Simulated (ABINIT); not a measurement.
The system is TlBr.

```xyz
2
Lattice="3.9800 0.0000 0.0000 0.0000 3.9800 0.0000 0.0000 0.0000 3.9800" Properties=species:S:1:pos:R:3 pbc="T T T"
Tl    0.0000    0.0000    0.0000
Br    1.9900    1.9900    1.9900
```

Base run:

| Property | Result |
| --- | --- |
| Program | ABINIT 10.8.3 (patched build) |
| Functional | PBEsol |
| Potentials or basis | SPMS NC PBE v1.0 |
| Cutoff | 381 eV |
| k mesh | 4 × 4 × 4 |
| Occupations | fixed |
| Spin | no spin polarisation |

Its results: band gap on the k mesh 1.71 eV, direct; pressure -1.2 GPa.

Problem. The run is repeated on the same cell with these changes: functional from PBEsol to PBE0. What comes out?

Solution. Band gap on the k mesh 3.08 eV, direct; pressure 0.1 GPa.

PBE0 gives the wider gap, since exact exchange removes part of the self-interaction.

Caveats: the potentials were made for another functional, which shifts forces and pressure; spin-orbit coupling is left out, which as a rule narrows the gap of such compounds by several tenths of an eV.

A k mesh can miss the band edges.

Wall times with 2 atoms in the input: PBEsol single point, 1.1 s; PBE0 single point, 1.9 min. They ran on 8 MPI ranks of Arm Neoverse V2. Launch command: `mpirun --bind-to none -np 8 abinit run.abi > log 2>&1`. This isn't a like-for-like benchmark. The hosts were shared with other jobs.
